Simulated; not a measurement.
A plane-wave DFT run (scalar-relativistic PAW potentials unless the input names others): input and command.

```yaml
crystal:
  lattice:
    - [3.1334577205, 0.0, 0.0]
    - [-1.5667288603, 2.7136539876, 0.0]
    - [0.0, 0.0, 28.1646874887]
  atoms:
    - { symbol: S, position: [0.0, 0.0, 0.3017963542] }
    - { symbol: Mo, position: [0.6666666667, 0.3333333333, 0.3587077995] }
    - { symbol: S, position: [0.3333333333, 0.6666666667, 0.415619245] }
    - { symbol: S, position: [0.6666666667, 0.3333333333, 0.5141845037] }
    - { symbol: Mo, position: [0.3333333333, 0.6666666667, 0.5752445992] }
    - { symbol: S, position: [0.0, 0.0, 0.6372251793] }
    - { symbol: H, position: [0.6666666667, 0.3333333333, 0.5939621084] }
basis:
  ecutwfc: 420
kpoints:
  mp_grid: { grid: [9, 9, 1] }
hamiltonian:
  xc: pbe
  dispersion: d3bj
scf:
  occupations: { method: fermi_dirac, width: 0.3 }
  n_extra_bands: 0
  max_iter: 100
output:
  forces: true
  eigenvalues: true
efield:
  axis: 3
  dipole_correction: true
  ramp_width: 0.04
```

```bash
dft run input.yaml --threads 2 --pin off --max-ram 5120MiB --backend cpu --events-out ev --progress --plain --runs-dir out
```

Will this input run?

The program refuses it, because of too few bands (scf.n_extra_bands: not typed → 0). Also changed, but not at fault: scf.occupations: {"method": "gaussian", "width": 0.1} → {"method": "fermi_dirac", "width": 0.3}. With the sound run's settings it is accepted.

Abridged log:
```
Error: inconsistent input (scf.n_extra_bands, scf.occupations.method): n_bands = 27 leaves no empty band above the 27 bands per channel that the deck's 53 electrons occupy, and the occupations search for the Fermi level (a smearing at a finite width, or tetrahedra): a level found among occupied bands alone can fill a metal as an insulator; raise scf.n_extra_bands until at least 28 bands are solved (omitted, it auto-derives to 38) (see scf.n_extra_bands in the input reference)
```